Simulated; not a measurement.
# I (Fmmm): further runs

The runs below take I through band structure, single point, equation of state, with LDA.

Everything below comes from runs of the program. Logs are shortened: lines on timing, memory, paths and dates and some standing lists are left out, and cuts for length are marked.

### 1 The structure

Symmetry: Fmmm, No. 69, orthorhombic system. The conventional cell has a = 4.384 Å, b = 4.731 Å, c = 7.820 Å, α = 90.00°, β = 90.00°, γ = 90.00°. I (site symmetry mmm) has 4 I at 3.23 Å as nearest neighbours.

### 2 Band structure, LDA

input.yaml

```yaml
crystal:
  lattice:
    - [0.0, 2.3656004428, 3.9098401324]
    - [2.1922454667, 0.0, 3.9098401324]
    - [2.1922454667, 2.3656004428, 0.0]
  atoms:
    - { symbol: I, position: [0.0, 0.0, 0.0] }
hamiltonian:
  xc: lda
  pseudopotentials: { kind: paw }
kpoints:
  mp_grid: { grid: [9, 9, 9] }
  band_path:
    path:
      - [[0.0, 0.0, 0.0], [0.5, 0.0, 0.5], [0.5, 0.1138942365, 0.6138942365], [0.0504161431, 0.5, 0.5504161431], [0.0, 0.5, 0.5], [0.0, 0.0, 0.0], [0.5, 0.5, 0.0], [0.9495838569, 0.5, 0.4495838569], [0.8622775204, 0.3622775204, 0.5], [0.5, 0.1138942365, 0.6138942365]]
      - [[0.5, 0.8861057635, 0.3861057635], [0.5, 0.5, 0.0]]
      - [[0.0, 0.5, 0.5], [0.1377224796, 0.6377224796, 0.5]]
      - [[0.8622775204, 0.3622775204, 0.5], [0.5, 0.0, 0.5]]
      - [[0.5, 0.5, 0.5], [0.0, 0.0, 0.0]]
    npoints: 14
scf:
  occupations: { method: fermi_dirac, width: 0.05 }
  n_extra_bands: 6
output:
  forces: true
  stress: true
  eigenvalues: true
  fatbands: true
```

Potentials or basis: built-in PAW.

Started as:

```
$ dft run input.yaml --threads 2 --pin off --max-ram 5632MiB --backend cpu --events-out ev --progress --plain --runs-dir out
```

What it wrote:

```text
Warning: RAYON_NUM_THREADS=2 ignored (pool sized by the plan → 2); use --threads N
scf.n_extra_bands = 6 over 9 filled bands (N_el = 17.0): the run solves 15 bands
Engine: dft, aarch64-unknown-linux-gnu
Pseudopotentials: kind: paw
Pseudopotential: I, paw, valence charge 17, recommended cutoff 420 eV (normal), I.paw
Functional definition: SPW92
  exchange = slater_x
  correlation = pw_c
Crystal: 1 atoms, lattice volume = 40.553 Å³
Basis set: ecut = 420 eV, 797 PW (Γ)
Bands: 15, of which v1, the nominal top of the filled ones, is band 9 counted from 1 (8 counted from 0)
Symmetry: 8 space group operations
Space group: Fmmm (ITA 69), of the structure as read, at distance tolerance 3.4e-5 Å
k-points: 125 of 729
Non-local potential: I, projectors of the file, l = 0: 2, l = 1: 2, l = 2: 2, l = 3: 2
PAW form: soft (Blöchl's): semilocal exchange-correlation on the pseudo side does not see the compensation charge
PAW frozen core: I, regenerated for the run's functional, and the local potential with it (the file was generated under x = pbe(κ = 0.804, μ = 0.2195149727645171), c = pbe(β = 0.06672455060314922))
PAW one-centre angular grid: I, 590 points (default); XC on 64 Gauss nodes
Initial density: superposition of atomic densities (neutral atoms: chi_scale 0, normalization atom), corrected by the library's trained network
Initial wavefunctions: pseudopotential atomic-orbital guess
Functional: x = slater, c = lda
SCF iter   1: F=—  HF=-7355.753340 eV  |F-HF|=—  |Δ(HF+E_count)|=         —  Δρ=3.85e-3  dr2=2.40e-3  ethr=1.77e-3  ⟨swp⟩=6.2  Hψ=12354  notcnv=0  defer=2
preconditioner: auto → LDOS  [metal: Δε(μ)=0.036 eV  Ē_g=14.920 eV  σ=0.050 eV  W_gap=0.17  n_scr=10 (ndim 8)  ℏωp=15.4 eV  f_vac=0.087  D(μ)=0.64/eV (n_scr^D=2)  β→1.0]
SCF iter   2: F=—  HF=-7355.752502 eV  |F-HF|=—  |Δ(HF+E_count)|=   8.38e-4  Δρ=4.78e-4  dr2=8.21e-5  ethr=1.41e-5  ⟨swp⟩=2.4  Hψ=3898  notcnv=0  defer=10
SCF iter   3: F=—  HF=-7355.752480 eV  |F-HF|=—  |Δ(HF+E_count)|=   2.17e-5  Δρ=2.02e-4  dr2=1.42e-5  ethr=4.83e-7  ⟨swp⟩=2.8  Hψ=2731  notcnv=0  defer=10
SCF iter   4: F=—  HF=-7355.752475 eV  |F-HF|=—  |Δ(HF+E_count)|=   5.80e-6  Δρ=6.96e-5  dr2=1.54e-6  ethr=8.35e-8  ⟨swp⟩=2.4  Hψ=2738  notcnv=0  defer=10
iter 5 did not close the SCF: its close was put off for the readings that it lacked (scf_convergence_deferred on its scf_iter line)
SCF iter   5: F=-7355.752474 eV  HF=-7355.752474 eV  |F-HF|=8.16e-8  |Δ(HF+E_count)|=   5.57e-7  Δρ=1.63e-5  dr2=9.70e-8  ethr=9.04e-9  ⟨swp⟩=2.0  Hψ=1906  notcnv=0  defer=10
SCF iter   6: F=-7355.752474 eV  HF=-7355.752474 eV  |F-HF|=4.42e-10  |Δ(HF+E_count)|=   3.84e-8  Δρ=1.81e-6  dr2=9.14e-10  ethr=5.71e-10  ⟨swp⟩=6.5  Hψ=10546  notcnv=0
SCF 1 converged in 6 iterations: F = -7355.752474 eV  dr2 = 9.14e-10
NSCF: frozen V_eff on 187 k-points
SCF converged after 6 iterations
Free energy (F): -7355.752474 eV
Harris-Foulkes:  -7355.752474 eV  (|F-HF|=4.42e-10)
Internal energy: -7355.747168 eV  (E = F + TS)
E sigma→0 (E₀):  -7355.749821 eV
Entropy (-TS):   -0.005306 eV (-5.306 meV/atom)
Fermi energy:    5.627851 eV
--- Per-component energies (eV) ---
  E_band       = -392.505522
  E_kinetic    = 189.180829
  E_local      = -1993.976669  (includes V_loc(G=0)·N_el)
  E_nonlocal   = -87.326566
  E_hartree    = 1021.957427
  E_xc         = -127.124153
  E_vxc        = -128.351620  (∫ρ·V_xc dr)
  E_paw        = -4657.782093  (= ΣΔE_a)
  E_vpaw       = -415.946163  (= ΣTr[D̂ρ^β])
  E_aug_tail   = 0.000066  (compensation charges beyond the density's cutoff)
  E_ewald      = -1701.457224
  E_core_change = 0.781215  (= ΣΔE_core)
  E_smearing   = -0.005306  (= −TS)
  E_closure    = -0.000000  (closes the sum)
  Σ components = -7355.752474   (vs F -7355.752474, Δ=0.00e0)
--- Forces (eV/Å), atoms counted from 1 ---
  atom   1  I      0.00000000     0.00000000    -0.00000000
  max |Σ_I F_I| component: 3.16e-30 eV/Å
--- Stress (GPa, compression-positive) ---
       -2.690594      -0.000000       0.000000
       -0.000000      -3.148739      -0.000000
        0.000000      -0.000000      -1.100893
  P = ⅓ Tr σ = -2.3134 GPa (-23.134 kbar)
--- Band table (eV; the first three rows and the last of 125) ---
  k-point 0: bands = ["-39.5911", "-39.5686", "-39.3883", "-39.3573", "-39.3166", "-8.2958", "3.7534", "6.4125", "6.6732", "9.9210", "13.3087", "13.8332", "17.7947", "17.9442", "18.2490"]
  k-point 1: bands = ["-39.5888", "-39.5693", "-39.3887", "-39.3576", "-39.3158", "-8.1653", "3.7450", "5.4284", "6.6347", "10.3054", "13.6385", "14.9144", "15.5719", "18.1781", "18.5605"]
  k-point 2: bands = ["-39.5831", "-39.5709", "-39.3896", "-39.3583", "-39.3135", "-7.8009", "3.3542", "3.8583", "6.8421", "11.0684", "13.6567", "14.0339", "17.6643", "18.5979", "19.2125"]
  k-point 124: bands = ["-39.5888", "-39.5693", "-39.3885", "-39.3574", "-39.3156", "-7.9280", "1.7024", "5.2061", "6.4342", "12.9395", "14.1893", "15.6784", "20.0496", "20.4207", "20.9100"]
```

It took 3.1 s on 2 threads of Arm Neoverse V2, shared host; peak memory 0.34 GiB.

Results:

| Property | Result |
| --- | --- |
| Free energy | -7355.7525 eV |
| Pressure | -2.3 GPa |
| Band gap on the k mesh | none (metal or under the smearing width) |

Levels at the corners of the path, in eV from the Fermi level:
| point | band 7 | band 8 | band 9 | band 10 | band 11 | band 12 |
| --- | --- | --- | --- | --- | --- | --- |
| Γ | -1.87 | 0.78 | 1.05 | 4.29 | 7.68 | 8.21 |
| Y | -4.38 | -3.44 | -0.42 | 3.90 | 6.57 | 9.76 |
| C | -3.99 | -3.34 | -1.06 | 5.25 | 6.76 | 10.10 |
| D | -3.96 | -3.68 | -0.86 | 4.03 | 5.84 | 10.62 |
| X | -4.06 | -3.75 | -0.71 | 3.85 | 5.68 | 10.46 |
| Γ | -1.87 | 0.78 | 1.05 | 4.29 | 7.68 | 8.21 |
| Z | -4.07 | 0.56 | 0.84 | 7.11 | 7.22 | 10.46 |
| D1 | -3.96 | -3.68 | -0.86 | 4.03 | 5.84 | 10.62 |
| H | -4.12 | -3.70 | -0.68 | 3.96 | 6.07 | 9.05 |
| C | -3.99 | -3.34 | -1.06 | 5.25 | 6.76 | 10.10 |
| C1 | -3.99 | -3.34 | -1.06 | 5.25 | 6.76 | 10.10 |
| Z | -4.07 | 0.56 | 0.84 | 7.11 | 7.22 | 10.46 |
| X | -4.06 | -3.75 | -0.71 | 3.85 | 5.68 | 10.46 |
| H1 | -4.12 | -3.70 | -0.68 | 3.96 | 6.07 | 9.05 |
| H | -4.12 | -3.70 | -0.68 | 3.96 | 6.07 | 9.05 |
| Y | -4.38 | -3.44 | -0.42 | 3.90 | 6.57 | 9.76 |
| L | -5.20 | -1.68 | 1.70 | 4.66 | 9.27 | 10.39 |
| Γ | -1.87 | 0.78 | 1.05 | 4.29 | 7.68 | 8.21 |

Caveat: spin-orbit coupling is left out, which moves the levels of the heavy elements; an odd number of electrons without spin polarisation forces a metal; a magnetic or distorted state may lie lower; the PAW data sets come from PBE, with cores solved anew for the run's functional, which leaves a small shift of forces and pressure.

### 3 Single point, LDA, 38.12 Å³/atom (volume scaled by 0.94)

input.yaml

```yaml
crystal:
  lattice:
    - [0.0, 2.3173093325, 3.830025081]
    - [2.1474932061, 0.0, 3.830025081]
    - [2.1474932061, 2.3173093325, 0.0]
  atoms:
    - { symbol: I, position: [0.0, 0.0, 0.0] }
hamiltonian:
  xc: lda
  pseudopotentials: { kind: paw }
kpoints:
  mp_grid: { grid: [9, 9, 9] }
scf:
  occupations: { method: fermi_dirac, width: 0.05 }
output:
  forces: true
  stress: true
  eigenvalues: true
```

Potentials or basis: built-in PAW.

Started as:

```
$ dft run input.yaml --threads 2 --pin off --max-ram 5632MiB --backend cpu --events-out ev --progress --plain --runs-dir out
```

What it wrote:

```text
Warning: RAYON_NUM_THREADS=2 ignored (pool sized by the plan → 2); use --threads N
[... 6 set-up lines as earlier in the session ...]
Crystal: 1 atoms, lattice volume = 38.120 Å³
Basis set: ecut = 420 eV, 773 PW (Γ)
Bands: 13, of which v1, the nominal top of the filled ones, is band 9 counted from 1 (8 counted from 0)
[... 2 set-up lines as earlier in the session ...]
k-points: 125 of 729
[... 7 set-up lines as earlier in the session ...]
SCF iter   1: F=—  HF=-7355.777475 eV  |F-HF|=—  |Δ(HF+E_count)|=         —  Δρ=4.15e-3  dr2=2.67e-3  ethr=1.77e-3  ⟨swp⟩=6.2  Hψ=11007  notcnv=0
preconditioner: auto → Kerker (q_TF=auto, 2.385 Å⁻¹)  [metal: Δε(μ)=0.044 eV  Ē_g=13.378 eV  σ=0.050 eV  W_gap=0.21  n_scr=10 (ndim 8)  ℏωp=15.9 eV  f_vac=0.044  D(μ)=0.53/eV (n_scr^D=0)]
SCF iter   2: F=—  HF=-7355.776536 eV  |F-HF|=—  |Δ(HF+E_count)|=   9.39e-4  Δρ=2.55e-3  dr2=1.11e-3  ethr=1.57e-5  ⟨swp⟩=2.0  Hψ=3177  notcnv=0
SCF iter   3: F=—  HF=-7355.776405 eV  |F-HF|=—  |Δ(HF+E_count)|=   1.31e-4  Δρ=6.99e-4  dr2=1.10e-4  ethr=6.53e-6  ⟨swp⟩=2.0  Hψ=2691  notcnv=0
SCF iter   4: F=—  HF=-7355.776292 eV  |F-HF|=—  |Δ(HF+E_count)|=   1.13e-4  Δρ=2.79e-4  dr2=2.09e-5  ethr=6.46e-7  ⟨swp⟩=2.0  Hψ=2672  notcnv=0
SCF iter   5: F=—  HF=-7355.776284 eV  |F-HF|=—  |Δ(HF+E_count)|=   7.81e-6  Δρ=5.57e-5  dr2=2.07e-6  ethr=1.23e-7  ⟨swp⟩=2.0  Hψ=2683  notcnv=0
SCF iter   6: F=—  HF=-7355.776285 eV  |F-HF|=—  |Δ(HF+E_count)|=   2.75e-7  Δρ=1.95e-5  dr2=2.89e-7  ethr=1.22e-8  ⟨swp⟩=2.2  Hψ=1834  notcnv=0
SCF iter   7: F=-7355.776285 eV  HF=-7355.776285 eV  |F-HF|=3.91e-9  |Δ(HF+E_count)|=   8.41e-8  Δρ=3.26e-6  dr2=7.70e-9  ethr=5.88e-10  ⟨swp⟩=6.2  Hψ=7417  notcnv=0
SCF 1 converged in 7 iterations: F = -7355.776285 eV  dr2 = 7.70e-9
SCF converged after 7 iterations
Free energy (F): -7355.776285 eV
Harris-Foulkes:  -7355.776285 eV  (|F-HF|=3.91e-9)
Internal energy: -7355.771844 eV  (E = F + TS)
E sigma→0 (E₀):  -7355.774064 eV
Entropy (-TS):   -0.004441 eV (-4.441 meV/atom)
Fermi energy:    6.537198 eV
--- Per-component energies (eV) ---
  E_band       = -380.382111
  E_kinetic    = 189.818235
  E_local      = -1935.608211  (includes V_loc(G=0)·N_el)
  E_nonlocal   = -87.300608
  E_hartree    = 998.727108
  E_xc         = -127.511655
  E_vxc        = -128.852349  (∫ρ·V_xc dr)
  E_paw        = -4657.763570  (= ΣΔE_a)
  E_vpaw       = -415.892686  (= ΣTr[D̂ρ^β])
  E_aug_tail   = 0.000049  (compensation charges beyond the density's cutoff)
  E_ewald      = -1736.914406
  E_core_change = 0.781215  (= ΣΔE_core)
  E_smearing   = -0.004441  (= −TS)
  E_closure    = 0.000000  (closes the sum)
  Σ components = -7355.776285   (vs F -7355.776285, Δ=0.00e0)
--- Forces (eV/Å), atoms counted from 1 ---
  atom   1  I     -0.00000000    -0.00000000     0.00000000
  max |Σ_I F_I| component: 2.22e-31 eV/Å
--- Stress (GPa, compression-positive) ---
       -0.533439      -0.000000      -0.000000
       -0.000000      -0.575341      -0.000000
       -0.000000      -0.000000      -1.032064
  P = ⅓ Tr σ = -0.7136 GPa (-7.136 kbar)
--- Band table (eV; the first three rows and the last of 125) ---
  k-point 0: bands = ["-38.8525", "-38.8219", "-38.6453", "-38.6129", "-38.5770", "-7.8085", "4.4628", "7.4130", "7.6936", "10.6897", "14.1393", "14.8968", "18.7172"]
  k-point 1: bands = ["-38.8495", "-38.8227", "-38.6458", "-38.6133", "-38.5758", "-7.6636", "4.4499", "6.3264", "7.6547", "11.0831", "14.5510", "15.9970", "16.4470"]
  k-point 2: bands = ["-38.8421", "-38.8248", "-38.6471", "-38.6142", "-38.5729", "-7.2559", "4.0651", "4.5746", "7.8877", "11.8731", "14.4560", "14.9651", "18.9076"]
  k-point 124: bands = ["-38.8495", "-38.8227", "-38.6456", "-38.6130", "-38.5755", "-7.3805", "2.1720", "6.0608", "7.4198", "13.8278", "15.2137", "16.9174", "21.1062"]
```

Wall time 1.4 s (2 threads of Arm Neoverse V2, shared host); peak memory 0.33 GiB.

What came out:

* Free energy: -7355.7763 eV
* Pressure: -0.7 GPa
* Band gap on the k mesh: none (metal or under the smearing width)

Caveat: an odd number of electrons without spin polarisation forces a metal; a magnetic or distorted state may lie lower; the PAW data sets come from PBE, with cores solved anew for the run's functional, which leaves a small shift of forces and pressure.

### 4 Single point, LDA, 38.93 Å³/atom (volume scaled by 0.96)

input.yaml

```yaml
crystal:
  lattice:
    - [0.0, 2.33362895, 3.8569979773]
    - [2.1626168959, 0.0, 3.8569979773]
    - [2.1626168959, 2.33362895, 0.0]
  atoms:
    - { symbol: I, position: [0.0, 0.0, 0.0] }
hamiltonian:
  xc: lda
  pseudopotentials: { kind: paw }
kpoints:
  mp_grid: { grid: [9, 9, 9] }
scf:
  occupations: { method: fermi_dirac, width: 0.05 }
output:
  forces: true
  stress: true
  eigenvalues: true
  write_density: true
  write_potential: true
  elf: true
  volumetric_format: npy
```

Started as:

```
$ dft run input.yaml --threads 2 --pin off --max-ram 5632MiB --backend cpu --events-out ev --progress --plain --runs-dir out
```

Wall time 1.9 s (2 threads of Arm Neoverse V2, shared host); peak memory 0.33 GiB.

The run converged. Its results:

| Property | Result |
| --- | --- |
| Free energy | -7355.7711 eV |
| Pressure | -1.3 GPa |
| Band gap on the k mesh | none (metal or under the smearing width) |

Caveat: an odd number of electrons without spin polarisation forces a metal; a magnetic or distorted state may lie lower; the PAW data sets come from PBE, with cores solved anew for the run's functional, which leaves a small shift of forces and pressure.

### 5 Single point, LDA, 39.74 Å³/atom (volume scaled by 0.98)

input.yaml

```yaml
crystal:
  lattice:
    - [0.0, 2.3497234514, 3.8835988039]
    - [2.1775319666, 0.0, 3.8835988039]
    - [2.1775319666, 2.3497234514, 0.0]
  atoms:
    - { symbol: I, position: [0.0, 0.0, 0.0] }
hamiltonian:
  xc: lda
  pseudopotentials: { kind: paw }
kpoints:
  mp_grid: { grid: [9, 9, 9] }
scf:
  occupations: { method: fermi_dirac, width: 0.05 }
output:
  forces: true
  stress: true
  eigenvalues: true
```

Started as:

```
$ dft run input.yaml --threads 2 --pin off --max-ram 5632MiB --backend cpu --events-out ev --progress --plain --runs-dir out
```

Run time: 1.4 s. Hardware: 2 threads of Arm Neoverse V2, shared host; peak memory 0.33 GiB.

Results (log left out):

| Property | Result |
| --- | --- |
| Free energy | -7355.7630 eV |
| Pressure | -1.9 GPa |
| Band gap on the k mesh | none (metal or under the smearing width) |

Caveat: an odd number of electrons without spin polarisation forces a metal; a magnetic or distorted state may lie lower; the PAW data sets come from PBE, with cores solved anew for the run's functional, which leaves a small shift of forces and pressure.

### 6 Single point, LDA, 40.55 Å³/atom

Edit input.yaml of step 5 so:

```diff
@@ -2,5 +2,5 @@
   lattice:
-    - [0.0, 2.3497234514, 3.8835988039]
-    - [2.1775319666, 0.0, 3.8835988039]
-    - [2.1775319666, 2.3497234514, 0.0]
+    - [0.0, 2.3656004428, 3.9098401324]
+    - [2.1922454667, 0.0, 3.9098401324]
+    - [2.1922454667, 2.3656004428, 0.0]
   atoms:
```

Potentials or basis: built-in PAW.

Started as:

```
$ dft run input.yaml --threads 2 --pin off --max-ram 5632MiB --backend cpu --events-out ev --progress --plain --runs-dir out
```

Run time: 1.4 s. Hardware: 2 threads of Arm Neoverse V2, shared host; peak memory 0.33 GiB.

Results (log left out):

```
Free energy            : -7355.7525 eV
Pressure               : -2.3 GPa
Band gap on the k mesh : none (metal or under the smearing width)
```

Caveat: an odd number of electrons without spin polarisation forces a metal; a magnetic or distorted state may lie lower; the PAW data sets come from PBE, with cores solved anew for the run's functional, which leaves a small shift of forces and pressure.

### 7 Single point, LDA, 41.36 Å³/atom (volume scaled by 1.02)

Edit input.yaml of step 6 so:

```diff
@@ -2,5 +2,5 @@
   lattice:
-    - [0.0, 2.3656004428, 3.9098401324]
-    - [2.1922454667, 0.0, 3.9098401324]
-    - [2.1922454667, 2.3656004428, 0.0]
+    - [0.0, 2.3812671275, 3.935733868]
+    - [2.2067640717, 0.0, 3.935733868]
+    - [2.2067640717, 2.3812671275, 0.0]
   atoms:
```

Started as:

```
$ dft run input.yaml --threads 2 --pin off --max-ram 5632MiB --backend cpu --events-out ev --progress --plain --runs-dir out
```

Wall time 1.6 s (2 threads of Arm Neoverse V2, shared host); peak memory 0.33 GiB.

It converged, with:

```
Free energy            : -7355.7397 eV
Pressure               : -2.7 GPa
Band gap on the k mesh : none (metal or under the smearing width)
```

Caveat: an odd number of electrons without spin polarisation forces a metal; a magnetic or distorted state may lie lower; the PAW data sets come from PBE, with cores solved anew for the run's functional, which leaves a small shift of forces and pressure.

### 8 Single point, LDA, 42.17 Å³/atom (volume scaled by 1.04)

Edit input.yaml of step 7 so:

```diff
@@ -2,5 +2,5 @@
   lattice:
-    - [0.0, 2.3812671275, 3.935733868]
-    - [2.2067640717, 0.0, 3.935733868]
-    - [2.2067640717, 2.3812671275, 0.0]
+    - [0.0, 2.3967303343, 3.9612912976]
+    - [2.2210941101, 0.0, 3.9612912976]
+    - [2.2210941101, 2.3967303343, 0.0]
   atoms:
```

Started as:

```
$ dft run input.yaml --threads 2 --pin off --max-ram 5632MiB --backend cpu --events-out ev --progress --plain --runs-dir out
```

It took 1.6 s on 2 threads of Arm Neoverse V2, shared host; peak memory 0.34 GiB.

The run converged. Its results:

```yaml
Free_energy: -7355.7251 eV
Pressure: -3.1 GPa
Band_gap_on_the_k_mesh: none (metal or under the smearing width)
```

Caveat: an odd number of electrons without spin polarisation forces a metal; a magnetic or distorted state may lie lower; the PAW data sets come from PBE, with cores solved anew for the run's functional, which leaves a small shift of forces and pressure.

### 9 Single point, LDA, 42.99 Å³/atom (volume scaled by 1.06)

Edit input.yaml of step 8 so:

```diff
@@ -2,5 +2,5 @@
   lattice:
-    - [0.0, 2.3967303343, 3.9612912976]
-    - [2.2210941101, 0.0, 3.9612912976]
-    - [2.2210941101, 2.3967303343, 0.0]
+    - [0.0, 2.4119965442, 3.9865231326]
+    - [2.2352415877, 0.0, 3.9865231326]
+    - [2.2352415877, 2.4119965442, 0.0]
   atoms:
```

Potentials or basis: built-in PAW.

Started as:

```
$ dft run input.yaml --threads 2 --pin off --max-ram 5632MiB --backend cpu --events-out ev --progress --plain --runs-dir out
```

It took 1.6 s on 2 threads of Arm Neoverse V2, shared host; peak memory 0.34 GiB.

It converged, with:

- Free energy: -7355.7088 eV
- Pressure: -3.4 GPa
- Band gap on the k mesh: none (metal or under the smearing width)

Caveat: an odd number of electrons without spin polarisation forces a metal; a magnetic or distorted state may lie lower; the PAW data sets come from PBE, with cores solved anew for the run's functional, which leaves a small shift of forces and pressure.

### 10 Equation of state, LDA

No new run: the results of the series are fitted here.

Results:

* Equilibrium volume: 37.29 Å³/atom (rough: see the caveat)
* Bulk modulus at fixed shape and positions: 34 GPa (rough)

Energy against volume, from the lowest point:
| volume (Å³/atom) | energy (meV/atom) |
| --- | --- |
| 38.120 | 0.00 |
| 38.931 | 5.18 |
| 39.742 | 13.24 |
| 40.553 | 23.81 |
| 41.364 | 36.56 |
| 42.175 | 51.21 |
| 42.986 | 67.49 |

Caveat: the minimum lies near or beyond the end of the volumes run; the cell was scaled at fixed shape and fractional positions, which overstates the stiffness of a crystal with free parameters, most of all of layers and chains. The run has no spin-orbit coupling, so splittings on I are missing.
